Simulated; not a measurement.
# CsCdF$_{3}$: the gap against volume

CsCdF$_{3}$, Pm-3m, a = 4.553 Å. The structure is a Materials Project entry; whether it is the stable form wasn't checked. The program: PBE, PAW, 420 eV, Γ-centred 6×6×6 mesh on 5 atoms, Gaussian smearing 0.02 eV; no spin polarisation. Symmetry fixes shape and atoms, so the cell is only scaled; x = ln(V/V0) with V0 = 18.879 Å³/atom. The gap is read at the mesh points alone.

```
      x gap y (eV)
-0.1278       3.542
-0.0943       3.476
-0.0619       3.411
-0.0305       3.345
 0.0000       3.281
 0.0296           ?
 0.0583       3.147
 0.0953       3.056
```

Task: Fit a straight line to the other rows, give the volume deformation potential of the gap and its pressure coefficient, and predict the missing gap. B0 = 52.9 GPa.

Result: Means x = -0.02299, y = 3.3226; Σ(Δx)² = 0.03877, ΣΔxΔy = -0.08431; the slope is their ratio. y = 3.2726 − 2.1746 x. The slope is the deformation potential a = dE_g/d ln V = -2.17 eV, and dE_g/dP = −a/B0 = 41.1 meV/GPa. At x = 0.0296 the fit asked for gives 3.208 eV. The run gave 3.214 eV, so the fit is 0.006 eV too low, within the rms miss on the fitted rows (0.006 eV).

Spin-orbit coupling is left out, which matters for the bands of heavy elements. Semilocal functionals give gaps under the measured ones; changes of the gap mostly carry over better.

Symmetry holds off the tilts and polar distortions that many cubic perovskites undergo.

Wall times with 5 atoms in the input, where recorded: PBE single point (7 runs), 2.7 to 4.3 s each; PBE cell relaxation, 22 s. They ran on one thread of Intel Xeon Platinum 8488C (Sapphire Rapids). Launch command: `dft run input.yaml --threads 1 --pin off --max-ram 2560MiB --backend cpu --events-out ev --progress --plain --runs-dir out`. This isn't a like-for-like benchmark. The hosts were shared, so the times are rough. The program was a development build.
